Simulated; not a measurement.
The system is ZrGeSe.

```xyz
6
Lattice="3.6900 0.0000 0.0000 0.0000 3.6900 0.0000 0.0000 0.0000 8.2400" Properties=species:S:1:pos:R:3 pbc="T T T"
Zr    1.8450    0.0000    6.0317
Zr    0.0000    1.8450    2.2083
Se    1.8450    0.0000    3.1477
Se    0.0000    1.8450    5.0923
Ge    1.8450    1.8450    0.0000
Ge    0.0000    0.0000    0.0000
```

* Program: an electronic-structure code
* Task: single point
* Functional: PBE
* Potentials or basis: built-in PAW
* Cutoff: 420 eV (not typed: the program's choice for these potentials)
* k mesh: 7 × 7 × 4
* Occupations: fermi-dirac, width 0.05 eV
* Spin: no spin polarisation

On this cell: pressure 4.3 GPa; largest force 0.456 eV/Å; band gap on the k mesh none (metal or under the smearing width).

The same run follows on a disturbed copy (atoms moved at random, drawn with an rms of 0.05 Å):

```
CELL_PARAMETERS angstrom
3.69000 0.00000 0.00000
0.00000 3.69000 0.00000
0.00000 0.00000 8.24000
ATOMIC_POSITIONS crystal
Zr 0.50767 0.00408 0.73109
Zr 0.99086 0.48894 0.26524
Se 0.50095 0.00030 0.37548
Se 0.99831 0.50547 0.62299
Ge 0.49574 0.49863 0.99875
Ge 0.00486 0.00180 0.99296
```

What changes?

The energy (extrapolated to zero smearing) moves by +6.1 meV/atom; pressure 4.7 GPa; largest force 0.714 eV/Å; band gap on the k mesh none (metal or under the smearing width).

Forces in eV/Å, atoms in the order of the input:
```
Zr  -0.254 -0.033  0.344
Zr   0.285  0.383 -0.530
Se  -0.235 -0.221  0.289
Se   0.224 -0.078 -0.460
Ge   0.085  0.105  0.014
Ge  -0.105 -0.157  0.343
```

Stress tensor (GPa, compression positive):
```
 5.34  0.07 -0.01
 0.07  4.90  0.21
-0.01  0.21  3.84
```

Timing: of two timed runs behind this (PBE single point; inputs of 6 atoms), the shorter took 7.6 s of wall time and the longer 24 s, on 2 threads of Intel Xeon Platinum 8259CL (Skylake/Cascade Lake). Launch command: `dft run input.yaml --threads 2 --pin off --max-ram 5120MiB --backend cpu --events-out ev --progress --plain --runs-dir out`. The hosts were shared, so the times are rough. The program was a development build.
